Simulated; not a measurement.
Geometry optimisation: input, command and trajectory.

```yaml
crystal:
  lattice:
    - [0.0, 0.0, 8.3431635353]
    - [7.5365434309, -4.3512253786, 0.0]
    - [0.0, 8.7024507571, 0.0]
  atoms:
    - { symbol: B, position: [0.25, 0.0, 0.1666666667] }
    - { symbol: B, position: [0.25, 0.4999893304, 0.1666666667] }
    - { symbol: B, position: [0.25, 0.3334290257, 0.3334085758] }
    - { symbol: B, position: [0.25, 0.1667419092, 0.5000956924] }
    - { symbol: B, position: [0.25, 0.0, 0.6666559971] }
    - { symbol: B, position: [0.25, 0.8332580908, 0.3333537832] }
    - { symbol: B, position: [0.25, 0.6666666667, 0.5] }
    - { symbol: B, position: [0.25, 0.5000106696, 0.6666773363] }
    - { symbol: B, position: [0.25, 0.3333333333, 0.8333333333] }
    - { symbol: B, position: [0.25, 0.1666871165, -7.52425e-05] }
    - { symbol: B, position: [0.25, 0.8333128835, 0.833237641] }
    - { symbol: B, position: [0.25, 0.6665709743, -2.04499e-05] }
    - { symbol: B, position: [0.75, 0.1708730458, 0.1666666667] }
    - { symbol: B, position: [0.75, 0.6653204694, 0.1666666667] }
    - { symbol: B, position: [0.75, 0.499794523, 0.3335913603] }
    - { symbol: B, position: [0.75, 0.3346795306, 0.5013461973] }
    - { symbol: B, position: [0.75, 0.1669246937, 0.6664611896] }
    - { symbol: B, position: [0.75, 0.0, 0.3375397124] }
    - { symbol: B, position: [0.75, 0.8330753063, 0.499536496] }
    - { symbol: B, position: [0.75, 0.6671301707, 0.6668721437] }
    - { symbol: B, position: [0.75, 0.500205477, 0.8337968373] }
    - { symbol: B, position: [0.75, 0.3328698293, -0.000258027] }
    - { symbol: B, position: [0.75, 0.0, 0.8319871361] }
    - { symbol: B, position: [0.75, 0.8291269542, 0.9957936209] }
    - { symbol: O, position: [0.75, 0.0, 0.1666666667] }
    - { symbol: "N", position: [0.75, 0.4997521984, 0.1666666667] }
    - { symbol: "N", position: [0.75, 0.3322431423, 0.3332070898] }
    - { symbol: "N", position: [0.75, 0.1665404232, 0.498909809] }
    - { symbol: "N", position: [0.75, 0.0, 0.6664188651] }
    - { symbol: "N", position: [0.75, 0.8334595768, 0.3323693858] }
    - { symbol: "N", position: [0.75, 0.6666666667, 0.5] }
    - { symbol: "N", position: [0.75, 0.5002478016, 0.6669144682] }
    - { symbol: "N", position: [0.75, 0.3333333333, 0.8333333333] }
    - { symbol: "N", position: [0.75, 0.1657027191, 0.0001262435] }
    - { symbol: "N", position: [0.75, 0.8342972809, 0.8344235244] }
    - { symbol: "N", position: [0.75, 0.6677568577, 0.0009639475] }
    - { symbol: "N", position: [0.25, 0.1666568603, 0.1666666667] }
    - { symbol: "N", position: [0.25, 0.6666804548, 0.1666666667] }
    - { symbol: "N", position: [0.25, 0.5000095778, 0.3333302825] }
    - { symbol: "N", position: [0.25, 0.3333195452, 0.4999862118] }
    - { symbol: "N", position: [0.25, 0.1666636158, 0.6666762444] }
    - { symbol: "N", position: [0.25, 0.0, 0.333323527] }
    - { symbol: "N", position: [0.25, 0.8333363842, 0.5000126286] }
    - { symbol: "N", position: [0.25, 0.6666540381, 0.6666570889] }
    - { symbol: "N", position: [0.25, 0.4999904222, 0.8333207048] }
    - { symbol: "N", position: [0.25, 0.3333459619, 3.0508e-06] }
    - { symbol: "N", position: [0.25, 0.0, 0.8333471215] }
    - { symbol: "N", position: [0.25, 0.8333431397, 1.0000098064] }
  host:
    lattice:
      - [2.5121811436, 0.0, 0.0]
      - [-1.2560905718, 2.1756126893, 0.0]
      - [0.0, 0.0, 8.3431635353]
    atoms:
      - { symbol: B, position: [0.3333333333, 0.6666666667, 0.25] }
      - { symbol: B, position: [0.6666666667, 0.3333333333, 0.75] }
      - { symbol: "N", position: [0.3333333333, 0.6666666667, 0.75] }
      - { symbol: "N", position: [0.6666666667, 0.3333333333, 0.25] }
total_charge: 1
basis:
  ecutwfc: 420
  xc_grid: 2
kpoints:
  mp_grid: { grid: [2, 2, 2], shift: [0.0, 0.0, 0.0] }
hamiltonian:
  xc: pbe
scf:
  occupations: { method: gaussian, width: 0.01 }
output:
  forces: true
  stress: false
  eigenvalues: true
  charged_corrections:
    defect_position: [0.75, 0.0, 0.16666667]
    epsilon: [[5.4678, 0.0, 0.0], [0.0, 5.4678, 0.0], [0.0, 0.0, 2.1413]]
  write_density: true
  write_potential: true
  elf: true
  volumetric_format: npy
relax:
  adjacent_minimum: "off"
  f_tol: 0.025
  max_steps: 45
```

```bash
dft run input.yaml --threads 4 --pin off --max-ram 6144MiB --backend cpu --events-out ev --progress --plain --runs-dir out
```

Computed with an electronic-structure code, DFT PBE, scalar-relativistic, plane waves, PAW.

The cell holds a point defect: O on a N site (d), charge +1.

Of 4 frames 3 are shown, positions in Å and forces in eV/Å; the SCF threshold varies from step to step.

```xyz
48
Lattice="0.0000 0.0000 8.3432 7.5365 -4.3512 0.0000 0.0000 8.7025 0.0000" Properties=species:S:1:pos:R:3:forces:R:3 pbc="T T T" step=1 free_energy_over_end_meV_per_atom=0.41
B     0.0000    1.4504    2.0858    0.0000    0.0000    0.0000
B     3.7682   -0.7252    2.0858   -0.0134    0.0078    0.0000
B     2.5129    1.4506    2.0858    0.0438    0.0035    0.0000
B     1.2567    3.6265    2.0858    0.0250    0.0362    0.0000
B     0.0000    5.8015    2.0858    0.0000   -0.0155    0.0000
B     6.2799   -0.7247    2.0858   -0.0250    0.0362    0.0000
B     5.0244    1.4504    2.0858    0.0000    0.0000    0.0000
B     3.7684    3.6261    2.0858    0.0134    0.0078    0.0000
B     2.5122    5.8016    2.0858    0.0000    0.0000    0.0000
B     1.2562   -0.7259    2.0858    0.0189   -0.0397    0.0000
B     6.2803    3.6253    2.0858   -0.0189   -0.0397    0.0000
B     5.0236   -2.9006    2.0858   -0.0438    0.0035    0.0000
B     1.2878    0.7069    6.2574    0.4471   -0.2581    0.0000
B     5.0142   -1.4446    6.2574    0.0169   -0.0097    0.0000
B     3.7667    0.7283    6.2574    0.3074   -0.2356    0.0000
B     2.5223    2.9067    6.2574   -0.0169   -0.0097    0.0000
B     1.2580    5.0735    6.2574   -0.0503    0.3840    0.0000
B     0.0000    2.9374    6.2574    0.0000    0.5162    0.0000
B     6.2785    0.7223    6.2574    0.0503    0.3840    0.0000
B     5.0279    2.9006    6.2574   -0.3577   -0.1484    0.0000
B     3.7698    5.0796    6.2574   -0.3074   -0.2356    0.0000
B     2.5087   -1.4506    6.2574    0.3577   -0.1484    0.0000
B     0.0000    7.2403    6.2574    0.0000    0.0195    0.0000
B     6.2488    5.0581    6.2574   -0.4471   -0.2581    0.0000
O     0.0000    1.4504    6.2574    0.0000    0.0000    0.0000
N     3.7664   -0.7241    6.2574   -0.1500    0.0866    0.0000
N     2.5040    1.4541    6.2574   -0.4072    0.0132    0.0000
N     1.2551    3.6171    6.2574   -0.1922   -0.3592    0.0000
N     0.0000    5.7995    6.2574    0.0000   -0.1732    0.0000
N     6.2814   -0.7341    6.2574    0.1922   -0.3592    0.0000
N     5.0244    1.4504    6.2574    0.0000    0.0000    0.0000
N     3.7701    3.6271    6.2574    0.1500    0.0866    0.0000
N     2.5122    5.8016    6.2574    0.0000    0.0000    0.0000
N     1.2488   -0.7199    6.2574   -0.2150    0.3460    0.0000
N     6.2877    3.6313    6.2574    0.2150    0.3460    0.0000
N     5.0326   -2.8972    6.2574    0.4072    0.0132    0.0000
N     1.2560    0.7252    2.0858   -0.0160    0.0093    0.0000
N     5.0245   -1.4505    2.0858    0.0135   -0.0078    0.0000
N     3.7683    0.7251    2.0858   -0.0151    0.0031    0.0000
N     2.5121    2.9008    2.0858   -0.0135   -0.0078    0.0000
N     1.2561    5.0765    2.0858   -0.0049   -0.0146    0.0000
N     0.0000    2.9007    2.0858    0.0000   -0.0185    0.0000
N     6.2805    0.7253    2.0858    0.0049   -0.0146    0.0000
N     5.0243    2.9008    2.0858    0.0102    0.0115    0.0000
N     3.7682    5.0764    2.0858    0.0151    0.0031    0.0000
N     2.5123   -1.4504    2.0858   -0.0102    0.0115    0.0000
N     0.0000    7.2522    2.0858    0.0000    0.0156    0.0000
N     6.2805    5.0765    2.0858    0.0160    0.0093    0.0000
48
Lattice="0.0000 0.0000 8.3432 7.5365 -4.3512 0.0000 0.0000 8.7025 0.0000" Properties=species:S:1:pos:R:3:forces:R:3 pbc="T T T" step=2 free_energy_over_end_meV_per_atom=0.11
B     0.0000    1.4504    2.0858    0.0000    0.0000    0.0000
B     3.7679   -0.7250    2.0858   -0.0046    0.0027    0.0000
B     2.5133    1.4508    2.0858    0.0162    0.0008    0.0000
B     1.2570    3.6268    2.0858    0.0088    0.0136    0.0000
B     0.0000    5.8012    2.0858    0.0000   -0.0053    0.0000
B     6.2796   -0.7244    2.0858   -0.0088    0.0136    0.0000
B     5.0244    1.4504    2.0858    0.0000    0.0000    0.0000
B     3.7686    3.6262    2.0858    0.0046    0.0027    0.0000
B     2.5122    5.8016    2.0858    0.0000    0.0000    0.0000
B     1.2564   -0.7264    2.0858    0.0074   -0.0144    0.0000
B     6.2802    3.6248    2.0858   -0.0074   -0.0144    0.0000
B     5.0232   -2.9005    2.0858   -0.0162    0.0008    0.0000
B     1.2917    0.7046    6.2574    0.2304   -0.1330    0.0000
B     5.0169   -1.4461    6.2574    0.0378   -0.0218    0.0000
B     3.7701    0.7249    6.2574    0.1582   -0.1244    0.0000
B     2.5196    2.9051    6.2574   -0.0378   -0.0218    0.0000
B     1.2568    5.0781    6.2574   -0.0286    0.1992    0.0000
B     0.0000    2.9419    6.2574    0.0000    0.2660    0.0000
B     6.2798    0.7269    6.2574    0.0286    0.1992    0.0000
B     5.0232    2.8994    6.2574   -0.1868   -0.0748    0.0000
B     3.7664    5.0762    6.2574   -0.1582   -0.1244    0.0000
B     2.5133   -1.4519    6.2574    0.1868   -0.0748    0.0000
B     0.0000    7.2434    6.2574    0.0000    0.0437    0.0000
B     6.2448    5.0559    6.2574   -0.2304   -0.1330    0.0000
O     0.0000    1.4504    6.2574    0.0000    0.0000    0.0000
N     3.7688   -0.7255    6.2574   -0.1105    0.0638    0.0000
N     2.5029    1.4521    6.2574   -0.1960    0.0443    0.0000
N     1.2529    3.6172    6.2574   -0.0596   -0.1918    0.0000
N     0.0000    5.8023    6.2574    0.0000   -0.1276    0.0000
N     6.2836   -0.7340    6.2574    0.0596   -0.1918    0.0000
N     5.0244    1.4504    6.2574    0.0000    0.0000    0.0000
N     3.7677    3.6257    6.2574    0.1105    0.0638    0.0000
N     2.5122    5.8016    6.2574    0.0000    0.0000    0.0000
N     1.2500   -0.7180    6.2574   -0.1363    0.1476    0.0000
N     6.2865    3.6332    6.2574    0.1363    0.1476    0.0000
N     5.0336   -2.8992    6.2574    0.1960    0.0443    0.0000
N     1.2561    0.7252    2.0858   -0.0069    0.0040    0.0000
N     5.0243   -1.4504    2.0858    0.0059   -0.0034    0.0000
N     3.7683    0.7252    2.0858   -0.0063    0.0012    0.0000
N     2.5122    2.9009    2.0858   -0.0059   -0.0034    0.0000
N     1.2561    5.0765    2.0858   -0.0021   -0.0060    0.0000
N     0.0000    2.9008    2.0858    0.0000   -0.0079    0.0000
N     6.2804    0.7252    2.0858    0.0021   -0.0060    0.0000
N     5.0243    2.9008    2.0858    0.0042    0.0048    0.0000
N     3.7682    5.0764    2.0858    0.0063    0.0012    0.0000
N     2.5122   -1.4505    2.0858   -0.0042    0.0048    0.0000
N     0.0000    7.2520    2.0858    0.0000    0.0068    0.0000
N     6.2805    5.0764    2.0858    0.0069    0.0040    0.0000
48
Lattice="0.0000 0.0000 8.3432 7.5365 -4.3512 0.0000 0.0000 8.7025 0.0000" Properties=species:S:1:pos:R:3:forces:R:3 pbc="T T T" step=4 free_energy_over_end_meV_per_atom=0.00
B     0.0000    1.4504    2.0858    0.0000    0.0000    0.0000
B     3.7678   -0.7249    2.0858    0.0012   -0.0007    0.0000
B     2.5136    1.4508    2.0858   -0.0018   -0.0007    0.0000
B     1.2571    3.6270    2.0858   -0.0015   -0.0012    0.0000
B     0.0000    5.8011    2.0858    0.0000    0.0014    0.0000
B     6.2794   -0.7242    2.0858    0.0015   -0.0012    0.0000
B     5.0244    1.4504    2.0858    0.0000    0.0000    0.0000
B     3.7687    3.6263    2.0858   -0.0012   -0.0007    0.0000
B     2.5122    5.8016    2.0858    0.0000    0.0000    0.0000
B     1.2565   -0.7266    2.0858   -0.0003    0.0019    0.0000
B     6.2801    3.6246    2.0858    0.0003    0.0019    0.0000
B     5.0230   -2.9004    2.0858    0.0018   -0.0007    0.0000
B     1.2959    0.7022    6.2574    0.0066   -0.0038    0.0000
B     5.0193   -1.4475    6.2574    0.0095   -0.0055    0.0000
B     3.7733    0.7220    6.2574    0.0041   -0.0085    0.0000
B     2.5173    2.9038    6.2574   -0.0095   -0.0055    0.0000
B     1.2559    5.0824    6.2574   -0.0053    0.0078    0.0000
B     0.0000    2.9468    6.2574    0.0000    0.0076    0.0000
B     6.2807    0.7312    6.2574    0.0053    0.0078    0.0000
B     5.0191    2.8980    6.2574   -0.0094    0.0006    0.0000
B     3.7632    5.0732    6.2574   -0.0041   -0.0085    0.0000
B     2.5175   -1.4532    6.2574    0.0094    0.0006    0.0000
B     0.0000    7.2462    6.2574    0.0000    0.0110    0.0000
B     6.2406    5.0534    6.2574   -0.0066   -0.0038    0.0000
O     0.0000    1.4504    6.2574    0.0000    0.0000    0.0000
N     3.7696   -0.7260    6.2574   -0.0146    0.0084    0.0000
N     2.5021    1.4514    6.2574    0.0046    0.0172    0.0000
N     1.2519    3.6167    6.2574    0.0171   -0.0046    0.0000
N     0.0000    5.8032    6.2574    0.0000   -0.0168    0.0000
N     6.2846   -0.7345    6.2574   -0.0171   -0.0046    0.0000
N     5.0244    1.4504    6.2574    0.0000    0.0000    0.0000
N     3.7669    3.6253    6.2574    0.0146    0.0084    0.0000
N     2.5122    5.8016    6.2574    0.0000    0.0000    0.0000
N     1.2501   -0.7170    6.2574   -0.0126   -0.0125    0.0000
N     6.2864    3.6343    6.2574    0.0126   -0.0125    0.0000
N     5.0345   -2.8998    6.2574   -0.0046    0.0172    0.0000
N     1.2561    0.7252    2.0858    0.0007   -0.0004    0.0000
N     5.0243   -1.4504    2.0858   -0.0019    0.0011    0.0000
N     3.7683    0.7252    2.0858    0.0001    0.0007    0.0000
N     2.5123    2.9009    2.0858    0.0019    0.0011    0.0000
N     1.2561    5.0764    2.0858    0.0006   -0.0002    0.0000
N     0.0000    2.9008    2.0858    0.0000    0.0008    0.0000
N     6.2804    0.7252    2.0858   -0.0006   -0.0002    0.0000
N     5.0244    2.9008    2.0858    0.0005   -0.0004    0.0000
N     3.7682    5.0765    2.0858   -0.0001    0.0007    0.0000
N     2.5122   -1.4504    2.0858   -0.0005   -0.0004    0.0000
N     0.0000    7.2520    2.0858    0.0000   -0.0022    0.0000
N     6.2805    5.0764    2.0858   -0.0007   -0.0004    0.0000
```

The run took 14 s on 4 threads of Intel(R) Xeon(R) 6975P-C (Granite Rapids), on a shared host, peak memory 1.8 GiB.